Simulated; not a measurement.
# ScAg4: reading a single point

```
Ag Sc
1.0
     0.00000    0.00000    4.09140
     3.30542   -3.30542    2.04570
     3.30542    3.30542   -2.04570
Ag Sc
4 1
Direct
  0.40000 0.80000 0.60000
  0.20000 0.40000 0.80000
  0.60000 0.20000 0.40000
  0.80000 0.60000 0.20000
  0.00000 0.00000 0.00000
```

Method: PBE, no spin polarisation; PAW, plane waves to 420 eV, 8×8×8 Γ-centred mesh, fermi-dirac occupations (width 0.1 eV), atoms fixed.

Question: Is there a gap?

Answer: It is a metal, with about 1.8 states/eV a cell as the mean within 0.25 eV of the Fermi level.

Question: What does the stress say?

Answer: The pressure is 2.0 GPa (compression positive), so with the atoms held at these fractions the cell would first expand.

Question: Are the atoms at rest?

Answer: Nearly at rest: the largest force is 0.009 eV/Å.

Question: Is it stable against the elements?

Answer: -0.21 eV an atom against the elements' usual phases (free molecules for gases, crystals otherwise, with no correction for O₂ or N₂), so it is bound against them; other compounds may still compete. Relaxing would lower it.

Origin: a database entry at a rescaled volume.

Timing: the run behind this (5 atoms in its input) took 54 s (wall time) on one thread (processor not recorded). The program was a development build.
